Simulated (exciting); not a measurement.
YS:

```
Y S
1.0
     0.00000    2.74365    2.74365
     2.74365    0.00000    2.74365
     2.74365    2.74365    0.00000
Y S
1 1
Direct
  0.49795 0.50090 0.49032
  0.99014 0.01013 0.00429
```

The cell isn't the ideal one: atoms moved at random, drawn with an rms of 0.05 Å.

- Program: exciting sodium
- Task: relaxation of the atoms
- Functional: LDA
- Potentials or basis: all-electron LAPW+lo, shipped species files, valence relativity iora*
- rgkmax: 7.5
- k mesh: 4 × 4 × 4
- Occupations: fermi-dirac, width 0.0272 eV
- Spin: no spin polarisation

At the start: volume 20.65 Å³/atom.

Problem. Where does the relaxation end?

Solution. Over 3 steps the energy falls by 7.7 meV/atom; space group R3m (No. 160, to 0.05 Å).

Step by step:
```tsv
step	energy change (eV)	largest force (eV/Å)
1	0.0000	0.4709
2	-0.0042	0.4004
3	-0.0154	0.0098
```

Final structure:
```yaml
crystal:
  lattice:
    - [0.00000, 2.74365, 2.74365]
    - [2.74365, 0.00000, 2.74365]
    - [2.74365, 2.74365, 0.00000]
  atoms:
    - { symbol: Y, position: [0.19806, 0.14011, 0.18252] }
    - { symbol: S, position: [0.01590, 0.95491, 0.99765] }
```

Caveat: the k mesh is coarse (spacing up to 0.50 Å⁻¹), so the values aren't converged; the log's total energy holds no entropy term; the free energy is that total less TS from the occupations.

Cost: the LDA relaxation behind this (2 atoms in its input) took 3.8 min on one thread of AMD EPYC 7R13 (Zen 3). The command was `OMP_NUM_THREADS=1 exciting_smp`. The host was shared, so the time is rough.
